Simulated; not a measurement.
CsBr under changes of volume

One of the cells (40.468 Å³/atom); the others are scaled copies at fixed shape and fractional positions:

```
Cs Br
1.0
     4.32562    0.00000    0.00000
     0.00000    4.32562    0.00000
     0.00000    0.00000    4.32562
Cs Br
1 1
Direct
  0.00000 0.00000 0.00000
  0.50000 0.50000 0.50000
```

The cell comes from a database or a generator and needn't be the stable form of this composition.

- Program: an electronic-structure code
- Functional: r2SCAN
- Potentials or basis: all-electron LAPW, scalar-relativistic
- Cutoff: 100 eV (chosen from the basis error)
- Basis error allowed: 0.001 eV/atom
- k mesh: 6 × 6 × 6
- Occupations: fermi-dirac, width 0.05 eV
- Spin: no spin polarisation

```tsv
volume (Å³/atom)	energy over the lowest point (meV/atom)	pressure (GPa)	gap on the mesh (eV)
38.040	?	?	?
38.850	3.13	0.7	5.36
39.659	0.69	0.3	5.27
40.468	0.00	0.0	5.18
41.278	0.85	-0.3	5.10
42.087	3.08	-0.6	5.02
42.896	6.49	-0.8	4.94
```

**Question.** What does the run at 38.040 Å³/atom give?

**Answer.** Energy over the lowest point 7.56 meV/atom; pressure 1.1 GPa; gap on the mesh 5.36 eV.

Worked out: A Birch-Murnaghan fit of order 3 (a polynomial in V^(-2/3)) to the other rows has its minimum at 40.41 Å³/atom with B0 = V·E''(V) = 15.4 GPa and B' = 5.3. It gives 7.57 meV/atom at 38.040 Å³/atom, against the run's 7.56, and -dE/dV = 1.1 GPa, against 1.1. A straight line through the other rows of the gap, of slope -4.23 eV per unit of ln V, extrapolates to 5.45 eV, against the run's 5.36.

Energies are extrapolated to zero smearing.

Caveats: spin-orbit coupling is left out, which moves the levels of the heavy elements.

A mesh can miss the band edges.

Timing: 7 timed runs behind this (r2SCAN single point; inputs of 2 atoms) took 7 to 9.6 s of wall time each (median 8.2 s), on one thread of Intel Xeon at 2.7 GHz. Launch command: `dft run input.yaml --threads 1 --pin off --max-ram 3072MiB --backend cpu --events-out ev --progress --plain --runs-dir out`. The hosts were shared, and the program was a development build.
